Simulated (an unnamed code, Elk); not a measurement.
Code against code: ScS (Fm-3m)

```
Sc S
1.0
     0.00000    2.58300    2.58300
     2.58300    0.00000    2.58300
     2.58300    2.58300    0.00000
Sc S
1 1
Direct
  0.50000 0.50000 0.50000
  0.00000 0.00000 0.00000
```

Cell and positions are as listed in the database, not relaxed. Both programs use LDA, scalar-relativistic bands, a 8×8×8 mesh for the density and a 16×16×16 mesh for the levels. Elk 11.2.3 with local patches: APW+lo, RKmax 7.5, extra and conduction local orbitals on the fine mesh. The unnamed code: LAPW with a basis error target of 1 meV/atom.

How do the interband spectra along x compare, as means of ε₂ over windows of 3 eV (independent particles; Gaussian lines of σ = 0.15 eV in the unnamed code, Lorentzian lines of half width 0.11 eV in Elk)?

| window (eV) | Elk | unnamed code | unnamed code/Elk |
| --- | --- | --- | --- |
| 3 to 6 | 5.53 | 5.73 | 1.04 |
| 6 to 9 | 6.60 | 6.78 | 1.03 |
| 9 to 12 | 2.69 | 2.61 | 0.97 |
| 12 to 15 | 1.89 | 1.91 | 1.01 |
| 15 to 18 | 0.62 | 0.60 | 0.97 |

Lorentzian tails move some weight between windows, most of all next to a gap or a strong peak.

And the Drude plasma energy along x?

Elk's sum at the mesh points (smearing 0.11 eV) gives 6.43 eV, the unnamed code's at the mesh points (smearing 0.027 eV) 6.60 eV, and a sum over the unnamed code's slopes with each state quadratic over its cell 6.68 eV. Sums at mesh points hang on mesh and smearing, so their spread is mostly sampling and not basis.

Keep in mind: coarse k mesh; these sums move with the mesh, by several per cent and more for small sheets.

Wall-clock times with 2 atoms in the input: LDA band structure in the unnamed code, 71 s, on one thread of Arm Neoverse N1. Each time covers all that its run computed. The hosts were shared, so the times are rough. The unnamed code was a development build.
